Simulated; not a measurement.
Runs of the program on Sb. The structure is hexagonal, space group P6_3/mmc (No. 194). Conventional cell: a = 3.355 Å, b = 3.355 Å, c = 5.470 Å, α = 90.00°, β = 90.00°, γ = 120.00°. Sb (site symmetry -6m2) is surrounded by 12 Sb at 3.35 Å. This isn't the form of Sb at room conditions, which is rhombohedral.

| level | cell | target pressure (GPa) | gap on the mesh (eV) | pressure (GPa) | relaxed volume (Å³/atom) |
| --- | --- | --- | --- | --- | --- |
| PBEsol | relaxed to 20 GPa | 20 | none | 20.0 | - |
| PBEsol | relaxed to 30 GPa | 30 | none | 30.0 | - |
| PBEsol | relaxed to 5 GPa | 5 | none | 5.0 | - |
| PBEsol+D3(BJ)-ATM | relaxed | - | none | 0.0 | 24.86 |
| PBEsol | relaxed | 0 | none | 0.0 | (a) |

Alike in all rows: task relaxation of cell and atoms; potentials or basis built-in PAW; no spin polarisation; k mesh 9 × 9 × 5; cutoff (eV) 420; smearing fermi-dirac 0.05 eV.

Fill in the values left out.

(a) 26.04.

Caveats: the plane-wave basis is chosen anew once the cell has moved, so the energies of steps on either side of that aren't comparable; the PAW data sets come from PBE, with cores solved anew for the run's functional, which leaves a small shift of forces and pressure; the volume moved by over 15 % (some runs); pairwise dispersion overbinds metals, which lowers pressure and volume (some runs).

A k mesh can miss the band edges, and the runs leave out spin-orbit coupling on Sb.

A gap of «none» marks a metal or a gap under the smearing width.

Cost: 5 timed runs behind this (inputs of 2 atoms) took 5.3 to 11 s of wall time each (median 5.6 s), on 2 threads of AMD EPYC 7R13 (Zen 3) or Arm Neoverse N1. Launch command: `dft run input.yaml --threads 2 --pin off --max-ram 5632MiB --backend cpu --events-out ev --progress --plain --runs-dir out`. The hosts were shared, so the times are rough. The program was a development build.
